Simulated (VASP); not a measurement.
# CsBr (Pm-3m) in VASP: further runs

Runs on CsBr. Level: PBE. Tasks: single point.

All numbers are computed with VASP 6.6.1; they aren't measurements. Logs are shortened: lines on timing, memory, paths and dates and some standing lists are left out, and cuts for length are marked.

## 1. Starting point

The structure is cubic, space group Pm-3m (No. 221). Conventional cell: a = 4.326 Å, b = 4.326 Å, c = 4.326 Å, α = 90.00°, β = 90.00°, γ = 90.00°. Around Cs (site symmetry m-3m) lie 8 Br at 3.75 Å. Br (site symmetry m-3m) is surrounded by 8 Cs at 3.75 Å.

The cell comes from a database or a generator and needn't be the stable form of this composition.

## 2. Single point, PBE

Input file INCAR:

```
PREC = Low ; ENCUT = 500
EDIFF = 1E-6 ; ISMEAR = 0
SIGMA = 0.05 ; LREAL = False
LASPH = True ; NELM = 100
ALGO = Normal ; ISIF = 2
LWAVE = False ; LCHARG = False
GGA = PE ; NBANDS = 15
ADDGRID = False
```

Input file KPOINTS:

```
regular mesh
0
Gamma
  8 8 8
```

Input file POSCAR:

```
CsBr
1.0
    4.3256222200      0.0000000000      0.0000000000
    0.0000000000      4.3256222200      0.0000000000
    0.0000000000      0.0000000000      4.3256222200
Cs Br
1 1
Direct
    0.0000000000      0.0000000000      0.0000000000
    0.5000000000      0.5000000000      0.5000000000
```

Potentials or basis: VASP PAW PBE potentials, release 64 (Cs_sv, Br).

The run is started by

```
$ cat potpaw_PBE.64/Cs_sv/POTCAR potpaw_PBE.64/Br/POTCAR > POTCAR
$ mpirun -np 1 vasp_std > vasp.out
```

OUTCAR:

```text
PREC = Low
   ENCUT = 500
   EDIFF = 1E-6
   ISMEAR = 0
   LREAL = False
   LASPH = True
   NELM = 100
   ISIF = 2
   GGA = PE

 Found     35 irreducible k-points:

 Following reciprocal coordinates:
            Coordinates               Weight
  0.000000  0.000000  0.000000      1.000000
  0.125000  0.000000  0.000000      6.000000
  0.250000  0.000000  0.000000      6.000000
  0.375000  0.000000  0.000000      6.000000
  0.500000  0.000000  0.000000      3.000000
  0.125000  0.125000  0.000000     12.000000
   k-points           NKPTS =     35   k-points in BZ     NKDIM =     35   number of bands    NBANDS=     15
   number of dos      NEDOS =    301   number of ions     NIONS =      2
   total plane-waves  NPLWV =  13824
   dimension x,y,z NGX =    24 NGY =   24 NGZ =   24
   dimension x,y,z NGXF=    24 NGYF=   24 NGZF=   24
   ions per type =               1   1
   NGX,Y,Z   is equivalent  to a cutoff of   9.22,  9.22,  9.22 a.u.
   NGXF,Y,Z  is equivalent  to a cutoff of   9.22,  9.22,  9.22 a.u.
 SYSTEM =  unknown system
   PREC   = low       normal or accurate (medium, high low for compatibility)
   ISTART =      0    job   : 0-new  1-cont  2-samecut
   ICHARG =      2    charge: 1-file 2-atom 10-const
   ISPIN  =      1    spin polarized calculation?
   LNONCOLLINEAR =      F non collinear calculations
   LSORBIT =      F    spin-orbit coupling
   LASPH  =      T    aspherical Exc in radial PAW
   ENCUT  =  500.0 eV  36.75 Ry    6.06 a.u.   7.89  7.89  7.89*2*pi/ulx,y,z
   NELM   =    100;   NELMIN=  2; NELMDL= -5     # of ELM steps
   EDIFF  = 0.1E-05   stopping-criterion for ELM
   LREAL  =      F    real-space projection
   EDIFFG = 0.1E-04   stopping-criterion for IOM
   NSW    =      0    number of steps for IOM
   IBRION =     -1    ionic relax: 0-MD 1-quasi-New 2-CG
   NFREE  =      0    steps in history (QN), initial steepest desc. (CG)
   ISIF   =      2    stress and relaxation
   ISYM   =      2    0-nonsym 1-usesym 2-fastsym
   POTIM  = 0.5000    time-step for ionic-motion
   TEBEG  =    0.0;   TEEND  =   0.0 temperature during run
   PSTRESS=    0.0 pullay stress
   NELECT =      16.0000    total number of electrons
   NUPDOWN=      -1.0000    fix difference up-down
   EMIN   =  10.00;   EMAX   =-10.00  energy-range for DOS
   EFERMI =   0.00;   METHOD = LEGACY
   ISMEAR =     0;   SIGMA  =   0.05  broadening in eV -4-tet -1-fermi 0-gaus
   EFERMI_NEDOS =   21; number of points for ismear=-14 and -15
   IALGO  =     38    algorithm
   IMIX   =      4    mixing-type and parameters
     AMIX     =   0.40;   BMIX     =  1.00
     AMIX_MAG =   1.60;   BMIX_MAG =  1.00
  volume/ion in A,a.u.               =      40.47       273.09
  Fermi-wavevector in a.u.,A,eV,Ry     =   0.953673  1.802181 12.374397  0.909493
  Thomas-Fermi vector in A             =   2.082350
   LORBIT       =      0    0 simple, 1 ext, 2 COOP (PROOUT), +10 PAW based schemes
   GGA     = PE    functional components
   LHFCALC =     F    Hartree Fock is set to
   AEXX    =    0.0000 exact exchange contribution
   IVDW    =     0    specifies the selected vdW correction
   LEPSILON=     F    determine dielectric tensor
   LRPA    =     F    only Hartree local field effects (RPA)
 non-spin polarized calculation
 Gauss-broadening in eV      SIGMA  =   0.05
  energy-cutoff  :      500.00
  volume of cell :       80.94
 maximum number of plane-waves:      2103
   NGX = 15   NGY = 15   NGZ = 15

 number of electron      16.0000250 magnetization

 Free energy of the ion-electron system (eV)
  ---------------------------------------------------
  ext. energy  EPLUGINS =         0.00000000
  ---------------------------------------------------
  free energy    TOTEN  =        -6.01623425 eV

  energy without entropy =       -6.01623425  energy(sigma->0) =       -6.01623425

 E-fermi :  -0.1602     XC(G=0):  -7.9519

 val. band max:       -0.4296117498   @ k =   0.5000   0.5000   0.0000
 cond. band min:       3.9795035630   @ k =   0.0000   0.0000   0.0000
 fundamental gap:      4.4091153129
 Fermi energy:        -0.1602323829

 k-point     1 :       0.0000    0.0000    0.0000
  band No.  band energies     occupation
      1     -20.2505      2.00000
      2     -12.7672      2.00000
      3      -6.8549      2.00000
      4      -6.8549      2.00000
      5      -6.8549      2.00000
      6      -0.4394      2.00000
      7      -0.4394      2.00000
      8      -0.4394      2.00000
      9       3.9795      0.00000
     10       4.5085      0.00000
     11       4.5085      0.00000
     12       8.6017      0.00000
     13       8.6017      0.00000
     14       8.6017      0.00000
     15      11.5544      0.00000

 k-point     2 :       0.1250    0.0000    0.0000
  band No.  band energies     occupation
      1     -20.2435      2.00000
      2     -12.7684      2.00000
      3      -6.9138      2.00000
      4      -6.8412      2.00000
      5      -6.8412      2.00000
      6      -0.6780      2.00000
      7      -0.4661      2.00000
      8      -0.4661      2.00000
      9       4.3541      0.00000
     10       4.6068      0.00000
     11       4.8461      0.00000
     12       8.5094      0.00000
     13       8.5094      0.00000
     14       8.6796      0.00000
     15      10.6623      0.00000

 k-point     3 :       0.2500    0.0000    0.0000
  band No.  band energies     occupation
      1     -20.2267      2.00000
      2     -12.7720      2.00000
      3      -7.0476      2.00000
      4      -6.8077      2.00000
      5      -6.8077      2.00000
      6      -1.1581      2.00000
      7      -0.5321      2.00000
      8      -0.5321      2.00000
      9       4.8853      0.00000
     10       5.2482      0.00000
     11       5.7140      0.00000
     12       8.3673      0.00000
     13       8.3673      0.00000
     14       8.8921      0.00000
     15       9.3726      0.00000

 k-point     4 :       0.3750    0.0000    0.0000
  band No.  band energies     occupation
      1     -20.2098      2.00000
      2     -12.7766      2.00000
      3      -7.1704      2.00000
      4      -6.7735      2.00000
      5      -6.7735      2.00000
      6      -1.5554      2.00000
      7      -0.6002      2.00000
      8      -0.6002      2.00000
      9       5.2656      0.00000
     10       6.2360      0.00000
     11       6.7226      0.00000
     12       8.3284      0.00000
     13       8.3284      0.00000
     14       8.3387      0.00000
     15       9.1553      0.00000

 k-point     5 :       0.5000    0.0000    0.0000
  band No.  band energies     occupation
      1     -20.2028      2.00000
      2     -12.7788      2.00000
      3      -7.2183      2.00000
      4      -6.7591      2.00000
      5      -6.7591      2.00000
      6      -1.7038      2.00000
      7      -0.6290      2.00000
      8      -0.6290      2.00000
      9       5.4859      0.00000
     10       6.7405      0.00000
     11       7.1814      0.00000
     12       7.8963      0.00000
     13       8.3470      0.00000
     14       8.3470      0.00000
     15       9.2882      0.00000

 k-point     6 :       0.1250    0.1250    0.0000
  band No.  band energies     occupation
      1     -20.2367      2.00000
      2     -12.7673      2.00000
      3      -6.9403      2.00000
      4      -6.8717      2.00000
      5      -6.8282      2.00000
      6      -0.7912      2.00000
      7      -0.5543      2.00000
      8      -0.4846      2.00000
      9       4.6489      0.00000
     10       4.8132      0.00000
     11       5.0595      0.00000
     12       8.2072      0.00000
     13       8.3573      0.00000
     14       8.9260      0.00000
     15      10.7663      0.00000

 [... further k-points ...]

------------------------ aborting loop because EDIFF is reached ----------------------------------------

  FORCE on cell =-STRESS in cart. coord.  units (eV):
  Direction    XX          YY          ZZ          XY          YZ          ZX
  --------------------------------------------------------------------------------------
  -------------------------------------------------------------------------------------
  Total        0.3325083      0.3325083      0.3325083      0.0000000     -0.0000000     -0.0000000
  in kB        6.5821437      6.5821437      6.5821437      0.0000000     -0.0000000     -0.0000000
  external PRESSURE =       6.5821437 kB  Pullay stress =       0.0000000 kB

 VOLUME and BASIS-vectors are now :
 -----------------------------------------------------------------------------
  energy-cutoff  :      500.00
  volume of cell :       80.94
      direct lattice vectors                 reciprocal lattice vectors
     4.325622220  0.000000000  0.000000000     0.231180614  0.000000000  0.000000000
     0.000000000  4.325622220  0.000000000     0.000000000  0.231180614  0.000000000
     0.000000000  0.000000000  4.325622220     0.000000000  0.000000000  0.231180614

 POSITION                                       TOTAL-FORCE (eV/Angst)
 -----------------------------------------------------------------------------------
      0.00000      0.00000      0.00000         0.000000      0.000000      0.000000
      2.16281      2.16281      2.16281         0.000000      0.000000      0.000000
 -----------------------------------------------------------------------------------
    total drift:                                0.000000      0.000000     -0.000000

  FREE ENERGIE OF THE ION-ELECTRON SYSTEM (eV)
  ---------------------------------------------------
  free  energy   TOTEN  =        -6.0162342455 eV

  energy  without entropy=       -6.0162342455  energy(sigma->0) =       -6.01623425
```

It took 24 s on 1 thread of AMD EPYC 7R43 (Zen 3), shared host; peak memory 0.11 GiB.

The run converged, but some of its settings lie outside the range that counts as converged, so its numbers aren't taken as properties of the crystal.

Results:

| Property | Result |
| --- | --- |
| Free energy | -6.0162 eV |
| Pressure | 0.7 GPa |
| Band gap on the k mesh | 4.41 eV, indirect (least direct gap 4.42 eV) |

Caveat: spin-orbit coupling is left out, which moves the levels of the heavy elements.

## 3. Single point, PBE

INCAR: that of step 2 with these lines changed.

```diff
@@ -1,2 +1,2 @@
-PREC = Low ; ENCUT = 500
+PREC = Normal ; ENCUT = 500
 EDIFF = 1E-6 ; ISMEAR = 0
```

KPOINTS is that of step 2.

POSCAR is that of step 2.

Potentials or basis: VASP PAW PBE potentials, release 64 (Cs_sv, Br).

The run is started by

```
$ cat potpaw_PBE.64/Cs_sv/POTCAR potpaw_PBE.64/Br/POTCAR > POTCAR
$ mpirun -np 1 vasp_std > vasp.out
```

Wall time 24 s (1 thread of AMD EPYC 7R43 (Zen 3), shared host); peak memory 0.13 GiB.

These settings aren't checked as converged: the numbers below hold their error.

Results:

```yaml
Free_energy: -6.0166 eV
Pressure: 0.7 GPa
Band_gap_on_the_k_mesh: 4.41 eV, indirect (least direct gap 4.42 eV)
```

Caveat: spin-orbit coupling is left out, which moves the levels of the heavy elements.

## 4. Single point, PBE

Input file INCAR:

```
PREC = Accurate ; ENCUT = 500
EDIFF = 1E-6 ; ISMEAR = 0
SIGMA = 0.05 ; LREAL = Auto
LASPH = True ; NELM = 100
ALGO = Normal ; ISIF = 2
LWAVE = False ; LCHARG = False
GGA = PE ; NBANDS = 15
ADDGRID = False
```

KPOINTS is that of step 3.

POSCAR is that of step 3.

The run is started by

```
$ cat potpaw_PBE.64/Cs_sv/POTCAR potpaw_PBE.64/Br/POTCAR > POTCAR
$ mpirun -np 1 vasp_std > vasp.out
```

Wall time 53 s (1 thread of AMD EPYC 7R43 (Zen 3), shared host); peak memory 0.15 GiB.

These settings aren't checked as converged: the numbers below hold their error.

What came out:

* Free energy: -6.0167 eV
* Pressure: 0.6 GPa
* Band gap on the k mesh: 4.41 eV, indirect (least direct gap 4.42 eV)

Caveat: spin-orbit coupling is left out, which moves the levels of the heavy elements.
